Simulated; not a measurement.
# AlAs: how the settings move a single-point run

How sensitive is a single-point run of AlAs to its settings? A reference run comes first, then one run with altered input.

Program: an electronic-structure code. Level of theory: reference: DFT, r2SCAN, all-electron LAPW, scalar-relativistic; levels and slopes on a fine mesh, independent-particle optical spectra. These are calculated values, not measurements.

## (1) The structure to begin with

Symmetry: F-43m, No. 216, cubic system. The conventional cell has a = 5.678 Å, b = 5.678 Å, c = 5.678 Å, α = 90.00°, β = 90.00°, γ = 90.00°. Al (site symmetry -43m) has 4 As at 2.46 Å as nearest neighbours. As (site symmetry -43m) is surrounded by 4 Al at 2.46 Å.

Coordinates:

```cif
data_structure
_symmetry_space_group_name_H-M 'F-43m'
_symmetry_Int_Tables_number 216
_cell_length_a 5.6779
_cell_length_b 5.6779
_cell_length_c 5.6779
_cell_angle_alpha 90.000
_cell_angle_beta 90.000
_cell_angle_gamma 90.000
_cell_volume 183.05
loop_
_atom_site_label
_atom_site_type_symbol
_atom_site_symmetry_multiplicity
_atom_site_Wyckoff_symbol
_atom_site_fract_x
_atom_site_fract_y
_atom_site_fract_z
_atom_site_occupancy
Al1 Al 4 a 0.00000 0.00000 0.00000 1
As1 As 4 c 0.25000 0.25000 0.25000 1
```

## (2) The reference run

Input file input.yaml:

```yaml
crystal:
  lattice:
    - [0.0, 2.83895180462, 2.83895180462]
    - [2.83895180462, 0.0, 2.83895180462]
    - [2.83895180462, 2.83895180462, 0.0]
  atoms:
    - { symbol: Al, position: [0.0, 0.0, 0.0] }
    - { symbol: As, position: [0.75, 0.75, 0.75] }
kpoints:
  mp_grid: { grid: [8, 8, 8] }
scf:
  occupations: { method: fixed }
hamiltonian:
  xc: r2scan
  pseudopotentials: { kind: all_electron, lapw: { basis_error: 0.001 } }
output:
  forces: true
  stress: true
  eigenvalues: true
  eigenstates:
    nscf_kmesh: { grid: [12, 12, 12] }
    de_dk: true
    e_range: [-9, 11.81509462514]
  optics:
    e_range: [0, 20]
    de: 0.2
    sigma: 0.1
    bands: { spectra_wanted_up_to: 20 }
    nscf_kmesh: { grid: [12, 12, 12] }
checkpoint:
  write: ck
  write_wavefunctions: false
```

Command:

```
$ dft run input.yaml --threads 1 --pin off --max-ram 3072MiB --backend cpu --events-out ev --progress --plain --runs-dir out
```

From the output:

```text
[...]
Basis set: ecut = 255.31425995171708 eV, 411 PW (Γ), exchange–correlation at level 3
[...]
k-points: 29 of 512 (time reversal used)
[...]
SCF iter   1: F=—  HF=-68146.445865 eV  |F-HF|=—  |Δ(HF+E_count)|=         —  Δρ=3.68e-2  dr2=9.61e-1  dr2_τ=1.05e-1  ethr=2.82e-3  ⟨swp⟩=2.0  Hψ=3964  notcnv=0
preconditioner: auto → none  [insulator: Δε(μ)=2.227 eV  Ē_g=10.801 eV  n_scr=14 (ndim 8)  ℏωp=15.5 eV  f_vac=0.012  ε∞_Penn≈3.1]
[...]
SCF iter   2: F=—  HF=-68146.313566 eV  |F-HF|=—  |Δ(HF+E_count)|=   1.32e-1  Δρ=1.39e-2  dr2=8.72e-2  dr2_τ=2.74e-2  ethr=2.56e-4  ⟨swp⟩=2.0  Hψ=3182  notcnv=0
[...]
SCF iter   8: F=—  HF=-68146.346698 eV  |F-HF|=—  |Δ(HF+E_count)|=   9.07e-8  Δρ=5.35e-7  dr2=1.59e-10  dr2_τ=8.40e-12  ethr=3.01e-11  ⟨swp⟩=4.0  Hψ=2150  notcnv=0
SCF iter   9: F=-68146.346698 eV  HF=-68146.346698 eV  |F-HF|=1.46e-11  |Δ(HF+E_count)|=   1.72e-9  Δρ=4.00e-8  dr2=6.38e-13  dr2_τ=1.88e-12  ethr=2.87e-12 (applied; sched 1.00e-12)  ⟨swp⟩=3.0  Hψ=2017  notcnv=0
[...]
SCF converged after 9 iterations
Free energy (F): -68146.346698 eV
[...]
E sigma→0 (E₀):  -68146.346698 eV
Fermi energy:    7.037032 eV
[...]
  P = ⅓ Tr σ = 0.0338 GPa (0.338 kbar)
[...]
```

Run time: 54 s. Hardware: 1 thread of Arm Neoverse V1, shared host; peak memory 0.32 GiB.

## (3) Variant: xc pbesol, accuracy low

input.yaml, as its differences from that of step 2:

```diff
@@ -13,3 +13,3 @@
 hamiltonian:
-  xc: r2scan
+  xc: pbesol
   pseudopotentials: { kind: all_electron, lapw: { basis_error: 0.001 } }
@@ -32 +32,2 @@
   write_wavefunctions: false
+accuracy: low
```

Command:

```
$ dft run input.yaml --threads 1 --pin off --max-ram 3072MiB --backend cpu --events-out ev --progress --plain --runs-dir out
```

What it wrote (excerpt; [...] marks lines left out):

```text
LAPW: plane waves up to 8.189 Å⁻¹, error target 1.0e-3 eV per atom; small_component_spin mean_spin; Al in spheres of 1.144 Å, 11 of its electrons in bands, Dirac shells []; As in spheres of 1.315 Å, 23 of its electrons in bands, Dirac shells [] (how accurate: [...]
Pseudopotentials: kind: all_electron
Pseudopotential: Al, LAPW, valence charge 11, lapw/all_electron/scalar/gaussian/Al, Koelling and Harmon's equation, gaussian nucleus
Pseudopotential: As, LAPW, valence charge 23, lapw/all_electron/scalar/gaussian/As, Koelling and Harmon's equation, gaussian nucleus
Functional definition: PBEsol
[...]
davidson cushion auto → on  (no smearing: the cushion is to keep the highest requested band from converging to the state above it; pin scf.eigensolver.cushion to override)
Crystal: 2 atoms, lattice volume = 45.762 Å³
Basis set: ecut = 255.5228650815269 eV, 411 PW (Γ), exchange–correlation at level 2
Bands: 21, of which v1, the nominal top of the filled ones, is band 17 counted from 1 (16 counted from 0)
Symmetry: 24 space group operations
Space group: F-43m (ITA 216), of the structure as read, at distance tolerance 3.6e-5 Å
k-points: 29 of 512 (time reversal used)
[...]
SCF iter   1: F=—  HF=-68076.520718 eV  |F-HF|=—  |Δ(HF+E_count)|=         —  Δρ=3.50e-2  dr2=8.29e-1  ethr=2.44e-3  ⟨swp⟩=2.0  Hψ=4008  notcnv=0
[...]
the basis was enlarged: its passes take 143.5 KiB over the memory plan, 1 of 1 planned eigensolver slots
[...]
SCF iter   9: F=-68076.281387 eV  HF=-68076.281387 eV  |F-HF|=2.91e-11  |Δ(HF+E_count)|=  5.82e-11  Δρ=2.76e-8  dr2=6.25e-13  ethr=2.66e-12 (applied; sched 1.00e-12)  ⟨swp⟩=2.9  Hψ=1880  notcnv=0
[...]
NSCF: frozen V_eff on 72 k-points
NSCF: frozen V_eff on 1 k-points
NSCF: frozen V_eff on 72 k-points
SCF converged after 9 iterations
Free energy (F): -68076.281387 eV
[...]
E sigma→0 (E₀):  -68076.281387 eV
Fermi energy:    7.161177 eV
[...]
--- Forces (eV/Å), atoms counted from 1 ---
  atom   1  Al    -0.00000000     0.00000000     0.00000000
  atom   2  As     0.00000000    -0.00000000     0.00000000
[...]
--- Stress (GPa, compression-positive) ---
       -0.139091       0.000000       0.000000
        0.000000      -0.139091       0.000000
        0.000000       0.000000      -0.139091
  P = ⅓ Tr σ = -0.1391 GPa (-1.391 kbar)
--- Band table (eV; the first three rows and the last of 29) ---
  k-point 0: bands = ["-176.4188", "-119.9797", "-119.9797", "-119.9797", "-95.3690", "-57.0483", "-57.0483", "-57.0483", "-27.2440", "-27.2440", "-27.2440", "-27.2334", "-27.2334", "-4.6798", "7.1612", "7.1612", "7.1612", "9.0542", "11.4171", "11.4171", "11.4171"]
[...]
--- Fermi surface from the table of eigenstates not read: on its mesh, or on one of the eight of every second point, the electrons fill whole bands (an insulator's do; a metal wants a denser output.eigenstates.nscf_kmesh) ---
```

Wall time 49 s (1 thread of Arm Neoverse V1, shared host); peak memory 0.31 GiB.

A change of functional puts the total energy on another scale; the gap on the mesh goes from 1.81 to 1.34 eV. The accuracy level changed too.

## (4) All runs together

| run | ending | energy change | pressure (GPa) | gap (eV) | force (eV/Å) | cycles | time |
| --- | --- | --- | --- | --- | --- | --- | --- |
| reference | converged | - | 0.0 | 1.81 | 0.00 | - | 54 s |
| 1: xc pbesol, accuracy low | converged | not comparable | -0.1 | 1.34 | 0.00 | 9 | 49 s |

Residual by cycle in the longest SCF loop of each run; runs are numbered as in the table. The quantity is the density residual dr2, in eV.

| cycle | reference | run 1 |
| --- | --- | --- |
| 1 | 0.961 | 0.829 |
| 2 | 0.0872 | 0.0649 |
| 3 | 0.0117 | 0.00848 |
| 4 | 2.6e-4 | 1.0e-4 |
| 5 | 2.3e-5 | 9.4e-6 |
| 6 | 2.2e-7 | 1.2e-7 |
| 7 | 1.0e-8 | 5.2e-9 |
| 8 | 1.6e-10 | 8.6e-11 |
| 9 | 6.4e-13 | 6.2e-13 |

What this shows: After a change of functional the difference of the totals has no physical meaning; the gap on the mesh goes from 1.81 to 1.34 eV. The accuracy level changed too.

These are semilocal Kohn-Sham gaps, which aren't the measured quantity. Such gaps usually fall short of the measured ones.
